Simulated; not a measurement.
In2Te3 (Imm2) from a database structure at its r2SCAN geometry, run in a PAW code at 4 levels of theory. Spin-unpolarised throughout; all numbers are computed.

The LDA input:
```yaml
crystal:
  lattice:
    - [-2.210140673, 6.6615681638, 3.1737662164]
    - [2.210140673, -6.6615681638, 3.1737662164]
    - [2.210140673, 6.6615681638, -3.1737662164]
  atoms:
    - { symbol: In, position: [0.3998816283, 0.2396896569, 0.1601919714] }
    - { symbol: In, position: [0.0794976854, 0.2396896569, 0.8398080286] }
    - { symbol: Te, position: [0.6784491671, 0.0256457398, 0.6528034273] }
    - { symbol: Te, position: [0.9694877066, 0.9694877066, 0.0] }
    - { symbol: Te, position: [0.3728423125, 0.0256457398, 0.3471965727] }
kpoints:
  mp_grid: { grid: [8, 8, 8] }
  band_path:
    path:
      - [0.0, 0.0, 0.0]
      - [0.5, -0.5, 0.5]
      - [0.2775186352, -0.2775186352, 0.7224813648]
      - [-0.2775186352, 0.2775186352, 0.2775186352]
      - [0.306746218, 0.306746218, -0.306746218]
      - [0.693253782, -0.306746218, 0.306746218]
      - [0.0, 0.5, 0.0]
      - [0.25, 0.25, 0.25]
      - [0.5, 0.0, 0.0]
    npoints: 1
hamiltonian:
  xc: lda
scf:
  occupations: { method: fixed }
  n_extra_bands: 5
output:
  forces: true
  stress: true
  eigenvalues: true
  write_density: true
  write_potential: true
  elf: true
  volumetric_format: npy
```

Main results, then, where recorded, the levels near the gap in eV from the Fermi energy (columns number the bands from 0), one row a point of the path (Γ, X, F₀, Σ₀, Λ₀, G₀, R, W, S):
```
Crystal: 5 atoms, lattice volume = 186.909 Å³
Symmetry: 4 space group operations
Space group: Imm2 (ITA 44)
```
```
Basis set: ecut = 420 eV, 3659 PW (Γ), FFT grids on a1+a2, a2, a2+a3
Bands: 42, of which v1, the nominal top of the filled ones, is band 37 counted from 1 (36 counted from 0)
k-points: 95 of 512 (time reversal used)
Free energy (F): -31397.024315 eV
Fermi energy:    6.451808 eV
--- Forces (eV/Å), atoms counted from 1 ---
  atom   1  In      0.00000      0.01234      0.00629
  atom   2  In      0.00000    -0.01234      0.00629
  atom   3  Te      0.00000      0.02183    -0.03320
  atom   4  Te      0.00000      0.00000      0.05380
  atom   5  Te      0.00000    -0.02183    -0.03320
--- Stress (GPa, compression-positive) ---
       -1.994401       0.000000       0.000000
        0.000000      -2.128469       0.000000
        0.000000       0.000000      -2.109829
  P = ⅓ Tr σ = -2.0776 GPa (-20.776 kbar)
```
```tsv
band_32	band_33	band_34	band_35	band_36	band_37	band_38	band_39
-2.331	-1.784	-0.765	-0.765	-0.066	0.007	1.642	2.691
-2.593	-2.135	-1.863	-1.436	0.000	0.729	1.228	1.405
-2.673	-2.642	-2.372	-1.626	-1.584	0.748	1.259	1.845
-2.673	-2.642	-2.372	-1.626	-1.584	0.748	1.259	1.845
-2.247	-1.733	-1.514	-1.454	-0.281	0.337	0.863	1.919
-2.247	-1.733	-1.514	-1.454	-0.281	0.337	0.863	1.919
-3.181	-2.760	-1.763	-1.411	-0.874	0.499	1.902	3.028
-3.118	-2.455	-2.299	-1.529	-0.905	1.077	1.637	3.227
-2.063	-1.900	-1.838	-1.556	-0.366	0.385	1.466	2.514
```

With LDA the valence top lies at X and the conduction bottom at Γ, 0.01 eV higher; the smallest vertical gap, at Γ, is 0.07 eV. (So small a gap could close between the points sampled.)

r2SCAN. Against the first input these blocks differ (the band path and keys that only write files left aside):
```yaml
hamiltonian:
  xc: r2scan
```

```
Basis set: ecut = 500 eV, 4715 PW (Γ), FFT grids on a1+a2, a2, a2+a3
Bands: 42, of which v1, the nominal top of the filled ones, is band 37 counted from 1 (36 counted from 0)
k-points: 95 of 512 (time reversal used)
Free energy (F): -32210.339674 eV
Fermi energy:    6.537927 eV
--- Forces (eV/Å), atoms counted from 1 ---
  atom   1  In      0.00000      0.00051      0.00151
  atom   2  In      0.00000    -0.00051      0.00151
  atom   3  Te      0.00000      0.00237      0.00203
  atom   4  Te      0.00000      0.00000    -0.00711
  atom   5  Te      0.00000    -0.00237      0.00203
--- Stress (GPa, compression-positive) ---
       -0.028067       0.000000       0.000000
        0.000000      -0.009660       0.000000
        0.000000       0.000000       0.001061
  P = ⅓ Tr σ = -0.0122 GPa (-0.122 kbar)
```
```tsv
band_32	band_33	band_34	band_35	band_36	band_37	band_38	band_39
-2.415	-1.846	-0.793	-0.774	-0.069	0.559	2.045	3.112
-2.657	-2.151	-1.867	-1.498	0.000	1.110	1.649	1.825
-2.713	-2.709	-2.389	-1.625	-1.618	1.115	1.649	2.241
-2.713	-2.709	-2.389	-1.625	-1.618	1.115	1.649	2.241
-2.326	-1.803	-1.545	-1.456	-0.277	0.797	1.258	2.357
-2.326	-1.803	-1.545	-1.456	-0.277	0.797	1.258	2.357
-3.217	-2.833	-1.774	-1.445	-0.898	0.950	2.292	3.414
-3.187	-2.444	-2.330	-1.546	-0.929	1.473	2.065	3.605
-2.138	-1.974	-1.847	-1.591	-0.361	0.840	1.861	2.949
```

With r2SCAN the valence top lies at X and the conduction bottom at Γ, 0.56 eV higher; the smallest vertical gap, at Γ, is 0.63 eV. The mean stress is close to zero (-0.01 GPa).

Question: Another run on the same cell gave
```
Basis set: ecut = 420 eV, 3659 PW (Γ), FFT grids on a1+a2, a2+a3, a3
Bands: 42, of which v1, the nominal top of the filled ones, is band 37 counted from 1 (36 counted from 0)
k-points: 18 of 64 (time reversal used)
hybrid outer 1: dexx = +1.947e-2 eV, tail = 1.65e-4 eV
hybrid outer 2: dexx = +1.163e-6 eV, tail = 1.93e-8 eV, Δε = 1.70e-3 eV, ΔF = 2.73e-3 eV/Å
Free energy (F): -32158.534103 eV
Fermi energy:    6.271666 eV
--- Forces (eV/Å), atoms counted from 1 ---
  atom   1  In      0.00000    -0.00364    -0.00094
  atom   2  In      0.00000      0.00364    -0.00094
  atom   3  Te      0.00000      0.05604    -0.03562
  atom   4  Te      0.00000      0.00000      0.07326
  atom   5  Te      0.00000    -0.05604    -0.03562
--- Stress (GPa, compression-positive) ---
        0.008061       0.000000       0.000000
        0.000000      -0.296881       0.000000
        0.000000       0.000000      -0.291103
  P = ⅓ Tr σ = -0.1933 GPa (-1.933 kbar)
```
```tsv
band_32	band_33	band_34	band_35	band_36	band_37	band_38	band_39
-2.422	-1.849	-0.731	-0.702	-0.059	0.921	2.498	3.550
-2.723	-2.152	-1.855	-1.454	0.000	1.550	2.112	2.212
-2.812	-2.736	-2.409	-1.703	-1.615	1.562	2.112	2.642
-2.812	-2.736	-2.409	-1.703	-1.615	1.562	2.112	2.642
-2.329	-1.776	-1.527	-1.419	-0.298	1.205	1.697	2.754
-2.329	-1.776	-1.527	-1.419	-0.298	1.205	1.697	2.754
-3.331	-2.858	-1.772	-1.425	-0.906	1.361	2.803	3.868
-3.229	-2.478	-2.358	-1.518	-0.947	1.916	2.541	4.075
-2.135	-1.957	-1.843	-1.575	-0.389	1.249	2.327	3.401
```
Which level of theory and mesh gave it?

Answer: It is HSE06, judged by the exchange loop and the size of the gap (a near hybrid could fit too), on 4×4×4; the blocks that differ from the first input, but for the band path:
```yaml
kpoints:
  mp_grid: { grid: [4, 4, 4] }
hamiltonian:
  xc: hse06
```
HSE06 gives an indirect gap of 0.92 eV, from X to Γ; the least direct gap is 0.98 eV at Γ. The mean stress, -0.2 GPa, is small, and the program warns that its thresholds are loose for a hybrid's stress.

PBE0. Against the first input these blocks differ (the band path and keys that only write files left aside):
```yaml
kpoints:
  mp_grid: { grid: [4, 4, 4] }
hamiltonian:
  xc: pbe0
```

```
Basis set: ecut = 420 eV, 3659 PW (Γ), FFT grids on a1+a2, a2+a3, a3
Bands: 42, of which v1, the nominal top of the filled ones, is band 37 counted from 1 (36 counted from 0)
k-points: 18 of 64 (time reversal used)
Exchange kernel: α = 0.2500, full range, Wigner–Seitz truncation, v(0) = 17717.5420 eV·Å³, q-mesh 4×4×4
hybrid outer 1: dexx = +3.162e-2 eV, tail = 1.92e-4 eV
hybrid outer 2: dexx = +3.858e-6 eV, tail = 4.75e-8 eV, Δε = 2.09e-3 eV, ΔF = 9.44e-3 eV/Å
hybrid outer 3: dexx = +7.777e-10 eV, tail = 2.28e-10 eV, Δε = 1.75e-5 eV, ΔF = 8.75e-5 eV/Å
Free energy (F): -32154.584011 eV
Fermi energy:    5.923571 eV
--- Forces (eV/Å), atoms counted from 1 ---
  atom   1  In      0.00000    -0.00488    -0.00104
  atom   2  In      0.00000      0.00488    -0.00104
  atom   3  Te      0.00000      0.06917    -0.04491
  atom   4  Te      0.00000      0.00000      0.09189
  atom   5  Te      0.00000    -0.06917    -0.04491
--- Stress (GPa, compression-positive) ---
       -0.120479       0.000000       0.000000
        0.000000      -0.423836       0.000000
        0.000000       0.000000      -0.416595
  P = ⅓ Tr σ = -0.3203 GPa (-3.203 kbar)
```
```tsv
band_32	band_33	band_34	band_35	band_36	band_37	band_38	band_39
-2.442	-1.862	-0.705	-0.670	-0.057	1.545	3.183	4.231
-2.752	-2.168	-1.869	-1.448	0.000	2.218	2.796	2.876
-2.862	-2.757	-2.429	-1.736	-1.621	2.228	2.787	3.308
-2.862	-2.757	-2.429	-1.736	-1.621	2.228	2.787	3.308
-2.335	-1.778	-1.516	-1.409	-0.308	1.849	2.360	3.423
-2.335	-1.778	-1.516	-1.409	-0.308	1.849	2.360	3.423
-3.384	-2.882	-1.784	-1.421	-0.908	2.011	3.504	4.554
-3.266	-2.508	-2.377	-1.517	-0.953	2.584	3.230	4.767
-2.150	-1.965	-1.853	-1.573	-0.403	1.904	3.013	4.090
```

With PBE0 the valence top lies at X and the conduction bottom at Γ, 1.54 eV higher; the smallest vertical gap, at Γ, is 1.60 eV. The mean stress, -0.3 GPa, is small, and the program warns that its thresholds are loose for a hybrid's stress.

Small level splittings and stresses of the hybrids carry the error of their coarser meshes.

Totals of different functionals can't be compared.

No spin-orbit coupling is included; it can move band edges with weight on the heavy atoms by tenths of an eV.

Wall-clock times with 5 atoms in the input: LDA single point, 50 s on 2 threads; PBE band structure, 55 s on 2 threads; PBE relaxation, 62 s on 2 threads; r2SCAN single point, 83 s on 2 threads; r2SCAN relaxation, 2.3 min on 2 threads; HSE06 single point, 4 min on one NVIDIA H100 GPU, with 2 threads; PBE0 single point, 4.1 min on one NVIDIA H100 GPU, with 2 threads. They ran on 2 threads of AMD EPYC 7R13 (Zen 3), plus one NVIDIA H100 GPU for 2 of the runs. Each time covers all that its run computed. The hosts were shared with other jobs. The program was a development build.
